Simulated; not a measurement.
**In₂Au**

Computed with an electronic-structure code (plane waves, PAW, 500 eV cutoff): r²SCAN, scalar-relativistic, no spin polarisation, Γ-centred 10×10×10 mesh, 0.05 eV Gaussian smearing. The datasets are the program's generated set soft_2.

```xyz
3
Lattice="0.0000 3.2824 3.2824 3.2824 0.0000 3.2824 3.2824 3.2824 0.0000" Properties=species:S:1:pos:R:3 pbc="T T T"
In    1.6412    1.6412    1.6412
In    4.9236    4.9236    4.9236
Au    0.0000    0.0000    0.0000
```

The chain of runs began from a cell as deposited in COD, expanded in volume.

Cell and atoms are those of this level's equilibrium.

The cell has space group Fm-3m (read at 0.01 Å). In it the stress is -0.03, -0.03, -0.03, 0.00, 0.00, 0.00 GPa and the largest force component 0.000 eV/Å. Each change below starts from this cell, without further relaxation. Stress is in GPa, positive in compression, in the order xx, yy, zz, yz, xz, xy; energies are counted from the cell above and are free energies with the smearing's entropy, which match forces and stress in a metal.

Problem. What happens when atom 2 (In) is moved by 0.20 Å along y?

Solution. The energy changes by 83.0 meV per cell, and the force on it along the shift is -0.854 eV/Å (−F/u = 4.27 eV/Å²). Stress: 0.67, 1.21, 0.67, 0.00, 2.08, 0.00.
| atom | Fx (eV/Å) | Fy | Fz |
| --- | --- | --- | --- |
| In1 | 0.000 | 0.301 | 0.000 |
| In2 | 0.000 | -0.854 | 0.000 |
| Au3 | 0.000 | 0.553 | 0.000 |
In a harmonic crystal the energy would rise by −½F·u = ½ × 4.27 × 0.20² eV = 85.4 meV, which matches.

Problem. What stress follows from an engineering strain of 3 % in yz, atoms carried along?

Solution. 0.24, 0.16, 0.16, -1.30, 0.00, 0.00 GPa; the energy changes by 8.4 meV per cell.
```tsv
atom	Fx (eV/Å)	Fy	Fz
In1	-0.124	0.000	0.000
In2	0.124	0.000	0.000
Au3	0.000	0.000	0.000
```
The change of the stress over the strain gives a clamped-atom stiffness of about 43 GPa for this component.
In a harmonic crystal the energy would rise by V(½Cε² − σ₀ε), with σ₀ the stress of the unstrained cell, = 8.6 meV, which matches.

Problem. All atoms and the cell are disturbed at random:
```xyz
3
Lattice="-0.0349 3.3128 3.3480 3.2990 -0.0260 3.3390 3.2592 3.2640 0.0139" Properties=species:S:1:pos:R:3 pbc="T T T"
In    1.6438    1.6897    1.8393
In    4.8588    4.9478    4.8149
Au    0.0206   -0.0866    0.0467
```
Give the energy change, the stress and the forces.

Solution. 246.3 meV per cell; stress -0.19, -0.68, 1.57, -1.11, 0.22, -2.73 GPa.
```
atom  Fx (eV/Å)      Fy      Fz
 In1      0.071  -0.366  -0.832
 In2      0.540  -0.490   1.274
 Au3     -0.611   0.855  -0.442
```

For elements this heavy, spin–orbit coupling would shift levels and gaps; it isn't included here.

Run times: 4 timed runs behind this (r2SCAN single point; inputs of 3 atoms) took 12 to 49 s of wall time each, on 4 threads of Arm Neoverse V2. Launch command: `dft run input.yaml --threads 4 --pin off --max-ram 7168MiB --backend cpu --events-out ev --progress --plain --runs-dir out`. The hosts were shared, so the times are rough. The program was a development build.
